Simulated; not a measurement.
# Convergence test, Ge$_{2}$Pt

All numbers below come from DFT PBE, scalar-relativistic, plane waves, PAW.

```cif
data_structure
_symmetry_space_group_name_H-M 'P 1'
_symmetry_Int_Tables_number 1
_cell_length_a 5.7790
_cell_length_b 6.1970
_cell_length_c 2.9140
_cell_angle_alpha 90.000
_cell_angle_beta 90.000
_cell_angle_gamma 90.000
_cell_volume 104.36
loop_
_atom_site_label
_atom_site_type_symbol
_atom_site_fract_x
_atom_site_fract_y
_atom_site_fract_z
_atom_site_occupancy
Ge1 Ge 0.17000 0.62500 0.00000 1
Ge2 Ge 0.83000 0.37500 0.00000 1
Ge3 Ge 0.33000 0.12500 0.50000 1
Ge4 Ge 0.67000 0.87500 0.50000 1
Pt1 Pt 0.00000 0.00000 0.00000 1
Pt2 Pt 0.50000 0.50000 0.50000 1
```

```
Γ-centred k-mesh               : 6×6×12
occupation rule                : Gaussian smearing, 0.1 eV
spin treatment                 : unpolarised
valence charge of the PAW sets : Ge 14, Pt 18
```

The atoms are held and the plane-wave cutoff is swept. Energies are extrapolated to zero smearing and count from the reference run, 850 eV. The cell isn't necessarily relaxed at this level. Spin–orbit coupling is left out. Pressure is positive in compression and holds a correction for the finite cutoff (Pulay stress).

Times are rough; the reference took 68 s on 1 thread of Arm Neoverse V2, on a shared host, peak memory 1.3 GiB.

Question: One run gave ΔE = 1.82 meV/atom and P = 6.47 GPa. Which plane-wave cutoff did it use, of 150, 200, 250, 300, 350, 380, 420, 460, 520, 600, 700?

Answer: 420 eV. All runs:

```
cutoff (eV)  ΔE (meV/atom) P (GPa) largest change of a force component (eV/Å) plane waves at Γ  wall time (s)
        150          49860    24.39                                       1.722               431            9.2
        200           9097     1.37                                       0.064               693             13
        250           1344     5.78                                       0.064               939             15
        300            143     6.76                                       0.020              1213             19
        350           10.2     6.52                                       0.002              1547             23
        380           3.18     6.48                                       0.001              1753             24
        420           1.82     6.47                                       0.001              2031             36
        460           0.98     6.46                                       0.000              2307             36
        520           0.26     6.45                                       0.000              2821             39
        600           0.11     6.45                                       0.000              3465             45
        700           0.07     6.45                                       0.000              4399             53
        850           0.00     6.45                                       0.000              5871             68
```